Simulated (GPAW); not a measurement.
Runs of GPAW 26.7.0 on MgSi. It takes space group P4/mmm (No. 123, tetragonal). Conventional cell: a = 2.908 Å, b = 2.908 Å, c = 4.103 Å, α = 90.00°, β = 90.00°, γ = 90.00°. Around Si (site symmetry 4/mmm) lie 8 Mg at 2.90 Å and 4 Si at 2.91 Å. Mg (site symmetry 4/mmm) has 8 Si at 2.90 Å and 4 Mg at 2.91 Å as nearest neighbours. The cell comes from a database or a generator and needn't be the stable form of this composition.

```csv
task,level,potentials or basis,cell,k mesh,cutoff (eV),maxiter,band path,band points,convergence,data set,gap on the mesh (eV),pressure (GPa)
single point,PBEsol,"PAW data sets generated in the run's folder for this functional, pw",as given,9 × 9 × 7,800,150,-,-,-,-,none,(a)
band structure,PBEsol,"PAW data sets generated in the run's folder for this functional, pw",as given,7 × 7 × 5,800,150,"GXMGZRAZ,XR,MA",100,-,-,-,-2.1
single point,LDA,"the program's PAW data sets (release 1.2.1) made for this functional, other valence, pw",as given,7 × 7 × 5,600,120,-,-,default,Mg 2,none,-2.9
relaxation of cell and atoms,BLYP,"PAW data sets generated in the run's folder for this functional, pw",relaxed,9 × 9 × 7,800,150,-,-,density=1e-05 forces=0.0001,-,none,0.0
band structure,LDA,"the program's PAW data sets (release 1.2.1) made for this functional, pw",as given,7 × 7 × 5,800,150,"GXMGZRAZ,XR,MA",100,-,-,-,-3.8
```

Alike in all rows: no spin polarisation; smearing fermi-dirac 0.05 eV.

Estimate the missing entries.

(a) -1.4.

Caveats: the cutoff is short for stress and forces, so pressures can be off by a GPa or more (some runs); the real-space grid changes only in steps as the cell moves (some runs).

A k mesh can miss the band edges.

A gap of «none» marks a metal or a gap under the smearing width.

Not every run made on this cell is shown here.

Wall time of the runs with 2 atoms in the input: LDA single point, 3.8 s; PBEsol single point, 19 s; LDA band structure, 32 s; PBEsol band structure, 34 s; BLYP cell relaxation, 2.5 min. They ran on one thread of various AMD EPYC and Arm Neoverse processors. This isn't a like-for-like benchmark. The hosts were shared with other jobs.
